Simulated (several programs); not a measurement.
## What each method gives for CuI (P6_3mc)

A 4-atom cell of CuI started from a crystallographic database, relaxed with r2SCAN in the unnamed code, was computed with several methods. It is hexagonal, P6_3mc (No. 186); a = 4.247 Å, c = 7.000 Å in the conventional setting, 27.33 Å³ an atom. Cu has 4 I at 2.61 Å; I has 4 Cu at 2.61 Å. Calculated for a static, non-magnetic cell.

```cif
data_structure
_symmetry_space_group_name_H-M 'P 1'
_symmetry_Int_Tables_number 1
_cell_length_a 4.2470
_cell_length_b 4.2470
_cell_length_c 6.9997
_cell_angle_alpha 90.000
_cell_angle_beta 90.000
_cell_angle_gamma 120.000
_cell_volume 109.34
loop_
_atom_site_label
_atom_site_type_symbol
_atom_site_fract_x
_atom_site_fract_y
_atom_site_fract_z
_atom_site_occupancy
Cu1 Cu 0.33333 0.66667 0.00641 1
Cu2 Cu 0.66667 0.33333 0.50641 1
I1 I 0.33333 0.66667 0.37859 1
I2 I 0.66667 0.33333 0.87859 1
```

Gaps and times are for a single point on this cell; volume and bulk modulus come from each method's own relaxation or energy curve at fixed shape, which is too stiff where a cell has free coordinates or axes. Times are rough, from shared hosts (Intel Xeon 6975P-C). A dagger marks a closed or tiny gap in a crystal that DFT finds insulating: a failure of the method or a wrong SCF state. A double dagger marks a value from a curve with shape and coordinates held. A star marks a curve whose lowest point is an end point. PM6 (MOPAC), PM7 (MOPAC), GFN1-xTB (tblite), GFN2-xTB (tblite) treat a cluster of cells at its zone centre, which samples few k points: where these miss a band edge, the gap comes out too large for that reason alone. Gaps from k meshes are read at a limited set of points (mesh, symmetry points, PBE's band edges), so each method's own least gap may be somewhat smaller. xTB and the PM methods were fitted mostly to molecules, and can miss a solid's gap by electronvolts. Minimal bases can be far off for gaps. Times of the plane-wave ladder aren't listed, since it ran on unlike processors and cards. GLLB-SC's gap includes the derivative discontinuity. d marks a direct gap, i an indirect one (no mark: not told apart), a dash a value that wasn't computed or didn't pass its checks.

```csv
method,kind,gap (eV),own volume (Å³/atom),bulk modulus (GPa),atoms computed,processor time
PBEsol,semilocal,–,26.21,–,4,–
GFN1-xTB (DFTB+),tight binding,2.84 d,–,–,4,–
light PBE (260 eV and a coarse mesh),light plane-wave,1.42 d,–,–,4,2.4 s
GFN1-xTB (tblite),tight binding,2.83,29.95*‡,53*‡,cluster,–
GFN2-xTB (tblite),tight binding,5.82,27.74‡,44‡,cluster,–
PBE/single zeta (GPAW),small basis,0.00†,–,–,4,–
PM7 (MOPAC),semi-empirical,13.34,–,–,cluster,–
PBE,semilocal,1.21 d,28.09,39‡,4,–
PBE/SZV (CP2K),small basis,0.92 d,–,–,4,–
PM6 (MOPAC),semi-empirical,0.00†,–,–,cluster,–
r2SCAN,semilocal,1.72 d,27.33,43‡,4,–
GLLB-SC (GPAW),model potential,2.66,–,–,4,–
PBE/DZVP (CP2K),small basis,1.25 d,29.14‡,37‡,4,–
LDA,semilocal,1.03 d,25.18,–,4,–
PBE+SOC,semilocal,1.05 d,–,–,4,–
HSE06,hybrid,2.71 d,–,–,4,–
PBE0,hybrid,3.37 d,–,–,4,–
DDH-PBE0,hybrid,2.58 d,–,–,4,–
```

Against HSE06 (2.71 eV) and with closed or daggered gaps left aside, the nearest gap at the points sampled is that of GLLB-SC (GPAW) (-0.05 eV) and the farthest that of PM7 (MOPAC) (+10.63 eV). HSE06 is only a yardstick of convenience, and nearness to it can be luck.

Volumes against r2SCAN's: PBEsol -4.1 %, PBE +2.8 %, LDA -7.9 %.

Only the rows marked +SOC include spin-orbit coupling.
